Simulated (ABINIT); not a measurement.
Input of an ABINIT 10.8.3 (patched build) run:

Contents of run.abi:

```
# Pseudopotentials
pp_dirpath "./"
pseudos "Sm.GGA_PBE-JTH.xml, S.GGA_PBE-JTH.xml"

# Structure
acell 4.1577878734 4.1577878734 4.1577878734 Angstrom
rprim
     0.0000000000     0.7071067812     0.7071067812
     0.7071067812     0.0000000000     0.7071067812
     0.7071067812     0.7071067812     0.0000000000
ntypat 2
znucl 62 16
natom 2
typat 1 2
xred
     0.4965600000     0.5063090000     0.5020910000
    -0.0127500000     0.0020880000     0.0045890000
chkprim 0
chksymtnons 0
tolsym 1.0e-6

# Plane-wave basis
ecut 544.227725 eV
pawecutdg 40.0
pawxcdev 0

# k points
kptopt 1
ngkpt 8 8 8
nshiftk 1
shiftk 0.0 0.0 0.0

# Exchange and correlation
ixc -116133

# Bands and occupations
nband 20
occopt 3
tsmear 0.05 eV

# Spin
nsppol 2
spinat
     0.0000000000     0.0000000000     5.0000000000
     0.0000000000     0.0000000000     0.0000000000

# SCF cycle
nstep 100
tolvrs 1.0e-9

# Output
iomode 3
prtwf 0
prtden 0
prteig 0
prtebands 0
```

Potentials or basis: JTH PAW PBE v2.0.

Run with:

```bash
$ mpirun --bind-to none -np 4 abinit run.abi > log 2>&1
```

Task: What does it give for the site moments?

Result: Sm +5.60; S -0.06 μB.

Task: Estimate the pressure.

Result: -5.7 GPa.

Task: Predict the band gap on the k mesh.

Result: None (metal or under the smearing width).

Task: Predict the net moment.

Result: 5.89 μB per cell.

Forces in eV/Å, atoms in the order of the input:
```
Sm  -0.020 -0.073 -0.149
S    0.020  0.073  0.149
```

Caveat: the magnetic or orbital state may not be the lowest; the PAW data sets were made with another functional, which shifts forces and pressure a little; spin-orbit coupling is left out, which moves the levels of the heavy elements; without U or exact exchange the f levels are misplaced, which can close gaps and shift moments and volumes. The state reached can hang on the start; a lower one may exist.

The PBEsol single point behind this (2 atoms in its input) took 4.7 min of wall time on 4 MPI ranks of Intel Xeon 6975P-C (Granite Rapids). The host was shared with other jobs.
